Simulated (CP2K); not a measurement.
Crystal: SiO2.

```
CELL_PARAMETERS angstrom
4.23317 0.00000 0.00000
0.00000 4.23317 0.00000
0.00000 0.00000 2.69349
ATOMIC_POSITIONS crystal
Si 0.00000 0.00000 0.00000
Si 0.50000 0.50000 0.50000
O 0.80684 0.19316 0.50000
O 0.30684 0.30684 0.00000
O 0.19316 0.80684 0.50000
O 0.69316 0.69316 0.00000
```

The cell comes from a database or a generator and needn't be the stable form of this composition.

Base run:

| Quantity | Value |
| --- | --- |
| Program | CP2K 2026.2 |
| Functional | TPSS |
| Potentials or basis | POTENTIAL_UZH Si GTH-PBE-q4, O GTH-PBE-q6; DZVP-MOLOPT-PBE-GTH basis |
| Density cutoff | 11565 eV |
| k mesh | 6 × 6 × 10 |
| Occupations | fermi-dirac, width 0.05 eV |
| Spin | no spin polarisation |

Its results: band gap on the k mesh 5.30 eV, direct; pressure -2.8 GPa; largest force 0.099 eV/Å.

Problem. After a change of settings the same cell gave: band gap on the k mesh 5.15 eV, direct; pressure 4.6 GPa; largest force 2.057 eV/Å. Which change was it?
A. functional from TPSS to BLYP
B. functional from TPSS to PW91
C. functional from TPSS to AM05
D. functional from TPSS to PBE

Solution. A.

TPSS gives the wider gap, since meta-GGAs in the generalised Kohn-Sham scheme recover part of the derivative discontinuity.

Caveats: the potentials were made for another functional, which shifts forces and pressure; the basis of atomic orbitals isn't converged, which shifts pressures, moduli and gaps.

Not every run made on this cell is shown here.

Time and hardware: 7 timed runs behind this (inputs of 6 atoms) took 44 s to 1.7 min of wall time each (median 45 s), on one thread of Arm Neoverse V1. Among them: PBEsol band structure, 45 s; PBE band structure, 45 s; AM05 band structure, 45 s; PW91 band structure, 47 s; BLYP band structure, 67 s; TPSS band structure, 1.7 min. The times give a sense of scale, and aren't a controlled comparison. The hosts were shared, so the times are rough.
